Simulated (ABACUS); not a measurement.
TaAl3:

```
Ta Al
1.0
    -1.92060    1.92060    4.27010
     1.92060   -1.92060    4.27010
     1.92060    1.92060   -4.27010
Ta Al
1 3
Direct
  0.50000 0.50000 0.00000
  0.25000 0.75000 0.50000
  0.75000 0.25000 0.50000
  0.00000 0.00000 0.00000
```

- Program: ABACUS 3.10.1
- Task: single point
- Functional: PBE
- Potentials or basis: PseudoDojo NC SR 0.4.1 PBE standard
- Cutoff: 789 eV
- Density cutoff: 3157 eV
- Basis: plane waves
- k mesh: 10 × 10 × 10
- Occupations: fermi-dirac, width 0.05 eV
- Spin: no spin polarisation

On this cell: pressure 1.5 GPa; largest force under 0.003 eV/Å; band gap on the k mesh none (metal or under the smearing width).

The same run follows on a disturbed copy (atoms moved at random, drawn with an rms of 0.05 Å):

```
Ta Al
1.0
    -1.92060    1.92060    4.27010
     1.92060   -1.92060    4.27010
     1.92060    1.92060   -4.27010
Ta Al
1 3
Direct
  0.49611 0.48527 0.99469
  0.25362 0.74723 0.50287
  0.74485 0.26540 0.51479
  0.98607 0.99450 0.99078
```

Task: What does the disturbed cell give?

Result: The energy (extrapolated to zero smearing) moves by +13.4 meV/atom; pressure 1.9 GPa; largest force 0.757 eV/Å; band gap on the k mesh none (metal or under the smearing width).

Forces on the atoms (eV/Å):
```
Ta   0.519 -0.398  0.382
Al   0.283 -0.211 -0.323
Al  -0.640  0.174 -0.211
Al  -0.163  0.435  0.152
```

Stress tensor (GPa, compression positive):
```
 2.04 -0.26  0.53
-0.26  1.99  0.18
 0.53  0.18  1.55
```

Caveats: there are fewer bands than atomic start orbitals, so a level may be missed at k points of high symmetry.

Of two timed runs behind this (PBE single point; inputs of 4 atoms), the shorter took 28 s of wall time and the longer 2.2 min, on 4 MPI ranks of Intel Xeon Platinum 8375C (Ice Lake). Launch command: `OMP_NUM_THREADS=1 mpirun -np 4 abacus > log`. The hosts were shared, so the times are rough.
